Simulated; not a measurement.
**InGa3N4: the band gap up the ladder of functionals**

An exercise on one series of results from a longer session: the logs are not shown, and one member is left open.

The runs shown are made with an electronic-structure code. PAW datasets, plane waves. Calculated at 0 K for a non-magnetic cell.

### The structure to begin with

The cell was relaxed beforehand with r2SCAN.

Space group P3m1 (No. 156), trigonal; a = 3.267 Å, c = 10.718 Å in the conventional setting, 12.38 Å³ an atom. In has 4 N at 2.08–2.18 Å; Ga has 4 N at 1.92–1.98 Å; Ga has 4 N at 1.95–1.98 Å; N has 1 Ga at 1.92 Å and 3 In at 2.08 Å.

Structure file:

```cif
data_structure
_symmetry_space_group_name_H-M 'P 1'
_symmetry_Int_Tables_number 1
_cell_length_a 3.2669
_cell_length_b 3.2669
_cell_length_c 10.7184
_cell_angle_alpha 90.000
_cell_angle_beta 90.000
_cell_angle_gamma 120.000
_cell_volume 99.07
loop_
_atom_site_label
_atom_site_type_symbol
_atom_site_fract_x
_atom_site_fract_y
_atom_site_fract_z
_atom_site_occupancy
In1 In 0.00000 0.00000 0.99818 1
Ga1 Ga 0.66667 0.33333 0.25949 1
Ga2 Ga 0.66667 0.33333 0.73771 1
Ga3 Ga 0.00000 0.00000 0.49846 1
N1 N 0.66667 0.33333 0.08010 1
N2 N 0.66667 0.33333 0.55598 1
N3 N 0.00000 0.00000 0.31678 1
N4 N 0.00000 0.00000 0.79511 1
```

Set-up of the first run:

input.yaml

```yaml
crystal:
  lattice:
    - [3.2669149303, 0.0, 0.0]
    - [-1.6334574651, 2.8292313216, 0.0]
    - [0.0, 0.0, 10.7184439326]
  atoms:
    - { symbol: In, position: [0.0, 0.0, 0.9981804549] }
    - { symbol: Ga, position: [0.6666666667, 0.3333333333, 0.2594862831] }
    - { symbol: Ga, position: [0.6666666667, 0.3333333333, 0.7377125305] }
    - { symbol: Ga, position: [0.0, 0.0, 0.4984605683] }
    - { symbol: "N", position: [0.6666666667, 0.3333333333, 0.0800956951] }
    - { symbol: "N", position: [0.6666666667, 0.3333333333, 0.5559758312] }
    - { symbol: "N", position: [0.0, 0.0, 0.3167795629] }
    - { symbol: "N", position: [0.0, 0.0, 0.795110074] }
kpoints:
  mp_grid: { grid: [12, 12, 4] }
  band_path:
    path:
      - [[0.0, 0.0, 0.0], [0.5, 3.173281935217e-17, -9.085324238584e-34], [0.3333333333333, 0.3333333333333, -3.759003230962e-33], [0.0, 0.0, 0.0], [-1.083820040743e-50, 1.519640049068e-51, 0.5], [0.5, 3.173281935217e-17, 0.5], [0.3333333333333, 0.3333333333333, 0.5], [-1.083820040743e-50, 1.519640049068e-51, 0.5]]
      - [[0.5, 3.173281935217e-17, 0.5], [0.5, 3.173281935217e-17, -9.085324238584e-34]]
      - [[0.3333333333333, 0.3333333333333, 0.5], [0.3333333333333, 0.3333333333333, -3.759003230962e-33]]
    npoints: 10
hamiltonian:
  xc: pbe
scf:
  occupations: { method: fermi_dirac, width: 0.02 }
  n_extra_bands: 6
output:
  forces: true
  stress: true
  eigenvalues: true
  write_density: true
  write_potential: true
  elf: true
  volumetric_format: npy
```

The run is started by

```console
$ dft run input.yaml --threads 4 --pin off --max-ram 5529MiB --backend cpu --events-out ev --progress --plain --runs-dir out
```

Steps of the session up to this table: Band structure with PBE; r2SCAN at the same geometry; HSE06; PBE+SOC at the same geometry; PBE0 at the same geometry.

One table of the session follows, with a row left open; its other results are not shown here.

| level | gap (eV) |
| --- | --- |
| PBE | 0.74 |
| r2SCAN | 1.07 |
| HSE06 | ? |
| PBE+SOC | 0.73 |
| PBE0 | 2.54 |

**Question.** Estimate the row for HSE06.

**Answer.** gap (eV): 1.86. In the column «gap (eV)» it lies between r2SCAN (1.07) and PBE0 (2.54).

Meshes: PBE 12×12×4, r2SCAN 12×12×4, HSE06 6×6×2, PBE+SOC 12×12×4, PBE0 6×6×2

Against HSE06, PBE is short by 1.12 eV, at 40 % of it, and r2SCAN 58 %. PBE0 lies 0.68 eV above HSE06, which differs from it by screening the long-range exchange.

Limits of these values: Warnings in the runs' records: stress exchange threshold loose, stress scf threshold loose.

Run times: 5 timed runs behind this (inputs of 8 atoms) took 30 s to 5.1 min of wall time each (median 1.8 min), on 4 threads of Intel Xeon at 2.5 GHz (Skylake/Cascade Lake). Among them: PBE band structure, 30 s; r2SCAN single point, 42 s; PBE0 single point, 5 min; HSE06 single point, 5.1 min. This isn't a like-for-like benchmark. The hosts were shared with other jobs. The program was a development build.
